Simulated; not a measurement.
# Piezoelectric tensor of AlP at 15 GPa (stress–strain coefficients)

Method: DFT PBE, scalar-relativistic, plane waves, PAW. Settings: 420 eV plane-wave cutoff, Γ-centred 12×12×6 mesh, fixed occupations. No spin polarisation.

The cell, relaxed at 15 GPa:
```
CELL_PARAMETERS angstrom
3.71150 0.00000 0.00000
-1.85575 3.21425 0.00000
0.00000 0.00000 6.10619
ATOMIC_POSITIONS crystal
Al 0.33333 0.66667 0.00046
Al 0.66667 0.33333 0.50046
P 0.33333 0.66667 0.37454
P 0.66667 0.33333 0.87454
```

Other phases may be more stable at this pressure.

Question: Give the relaxed-ion proper piezoelectric stress tensor e_iJ (C/m², Voigt columns xx yy zz yz xz xy).

Answer:
```
x    0.00  0.00  0.00  0.00 -0.21  0.00
y    0.00  0.00  0.00 -0.21  0.00  0.00
z   -0.26 -0.26  0.51  0.00  0.00  0.00
```
Signs follow the orientation of the cell as given.

Question: With the elastic constants (GPa, Voigt order)
```
198.2 119.1  98.4   0.0   0.0   0.0
119.1 198.2  98.4   0.0   0.0   0.0
 98.4  98.4 228.3   0.0   0.0   0.0
  0.0   0.0   0.0  30.5   0.0   0.0
  0.0   0.0   0.0   0.0  30.5   0.0
  0.0   0.0   0.0   0.0   0.0  39.5
```
find the strain coefficients d = e·C⁻¹ (pC/N).

Answer:
```
x    0.0  0.0  0.0  0.0 -7.0  0.0
y    0.0  0.0  0.0 -7.0  0.0  0.0
z   -2.1 -2.1  4.0  0.0  0.0  0.0
```

This wurtzite form isn't the usual stable structure of the compound at low pressure.

Cost: 1 run of about 9.3 core-minutes, on Arm Neoverse V1 (shared hosts).